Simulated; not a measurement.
**SiO2: O-17 NMR of the central transition**

Cell: an entry of the Crystallography Open Database (COD; perhaps a calculated or model structure).

```cif
data_SiO2
_symmetry_space_group_name_H-M 'I2_12_12_1'
_symmetry_Int_Tables_number 24
_cell_length_a 4.1154
_cell_length_b 4.4201
_cell_length_c 15.5724
_cell_angle_alpha 90.000
_cell_angle_beta 90.000
_cell_angle_gamma 90.000
loop_
_atom_site_label
_atom_site_type_symbol
_atom_site_symmetry_multiplicity
_atom_site_Wyckoff_symbol
_atom_site_fract_x
_atom_site_fract_y
_atom_site_fract_z
Si1 Si 4 c 0.0000 0.2500 0.3113
Si3 Si 4 c 0.5000 0.7500 0.0617
O5 O 8 d 0.7382 0.5694 0.1271
O9 O 4 a 0.8224 0.0000 0.2500
O11 O 4 b 0.7500 0.0531 0.5000
```

One atom of each set is listed; the run and its k-mesh use a cell of 12 atoms with edges of 8.35, 8.35, 8.35 Å.

The numbers come from a DFT calculation (PBE, plane waves and PAW, scalar-relativistic, 420 eV cutoff, Γ-centred 7×7×7 k-points, Fermi–Dirac smearing 0.02 eV).

O-17 has I = 5/2 and Q = -25.58 mb (Pyykkö 2018); at 21.1 T its Larmor frequency is ν₀ = 121.8 MHz. Only the quadrupole interaction is simulated: positions count from each site's isotropic chemical shift, and J coupling is left out, as are shift anisotropy and dipolar coupling, which fast spinning averages.

Task: Simulate the second-order pattern (fast magic-angle spinning, Gaussian broadening 0.2 kHz) of site O11 (2 Si at 1.66 Å, angle 117°).

Result: The calculation gives C_Q = -5.58 MHz and η = 0.88, so ν_Q = 0.837 MHz and the centre of gravity lies at -15.8 ppm (-1.93 kHz).

(offset (kHz), height): (-4.582, 0), (-4.458, 1), (-4.333, 4), (-4.209, 9), (-4.084, 14), (-3.960, 18), (-3.835, 19), (-3.711, 20), (-3.586, 20), (-3.462, 21), (-3.337, 22), (-3.213, 23), (-3.088, 24), (-2.964, 26), (-2.839, 27), (-2.715, 29), (-2.590, 33), (-2.466, 48), (-2.341, 77), (-2.217, 99), (-2.092, 100), (-1.968, 96), (-1.843, 84), (-1.719, 67), (-1.594, 58), (-1.470, 52), (-1.345, 47), (-1.221, 44), (-1.096, 41), (-0.972, 38), (-0.847, 36), (-0.723, 34), (-0.598, 33), (-0.474, 31), (-0.349, 30), (-0.225, 29), (-0.100, 24), (0.024, 10), (0.149, 1), (0.273, 0)

At this cell the principal stresses reach 6 GPa in size with PBE, which can matter for small gradients. The largest force is 0.6 eV/Å, so the atoms aren't at the calculated equilibrium and relaxing them would move these values.

Time and hardware: the run behind this (12 atoms in its input) took 21 s of wall time on one thread of AMD EPYC 9R45 (Zen 5), with a peak memory of 0.62 GiB. Command: `dft run input.yaml --threads 1 --pin off --max-ram 3072MiB --backend cpu --events-out ev --progress --plain --runs-dir out`. The host was shared, so the time is rough. The program was a development build.
